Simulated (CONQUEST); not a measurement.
**CdTe under changes of volume**

One of the cells (32.922 Å³/atom); the others are scaled copies at fixed shape and fractional positions:

```
CELL_PARAMETERS angstrom
4.53255 0.00000 0.00000
0.00000 4.53255 0.00000
0.00000 0.00000 6.41000
ATOMIC_POSITIONS crystal
Te 0.00000 0.50000 0.25000
Te 0.50000 0.00000 0.75000
Cd 0.00000 0.00000 0.00000
Cd 0.50000 0.50000 0.50000
```

```yaml
Program: CONQUEST 1.3
Functional: PBEsol
Potentials_or_basis: PseudoDojo NC PBEsol, DZP, grid of 48 × 48 × 60 points
k_mesh: 6 × 6 × 4
Occupations: fermi-dirac, width 0.05 eV
Spin: no spin polarisation
```

```csv
volume (Å³/atom),energy over the lowest point (meV/atom),pressure (GPa),gap on the mesh (eV)
30.947,61.53,6.0,1.21
31.605,?,?,?
32.263,23.33,3.4,1.06
32.922,11.58,2.3,0.99
33.580,4.09,1.4,0.92
34.239,0.29,0.5,0.85
34.897,0.00,-0.4,0.79
```

Task: What does the run at 31.605 Å³/atom give?

Result: Energy over the lowest point 39.82 meV/atom; pressure 4.6 GPa; gap on the mesh 1.13 eV.

Worked out: A Birch-Murnaghan fit of order 3 (a polynomial in V^(-2/3)) to the other rows has its minimum at 34.63 Å³/atom with B0 = V·E''(V) = 41 GPa and B' = 4.7. It gives 39.80 meV/atom at 31.605 Å³/atom, against the run's 39.82, and -dE/dV = 4.6 GPa, against 4.6. A straight line through the other rows of the gap, of slope -3.51 eV per unit of ln V, gives 1.13 eV, against the run's 1.13.

Energies are extrapolated to zero smearing.

Caveats: spin-orbit coupling is left out, which moves the levels of the heavy elements; the basis of atomic orbitals isn't converged, which shifts pressures, moduli and gaps; the run breaks the cell's symmetry a little (some runs).

A mesh can miss the band edges.

Run times: 7 timed runs behind this (PBEsol equation of state) took 27 to 30 s of wall time each (median 29 s), on one thread of AMD EPYC 9R45 (Zen 5). Launch command: `OMP_NUM_THREADS=1 Conquest`. The hosts were shared with other jobs.
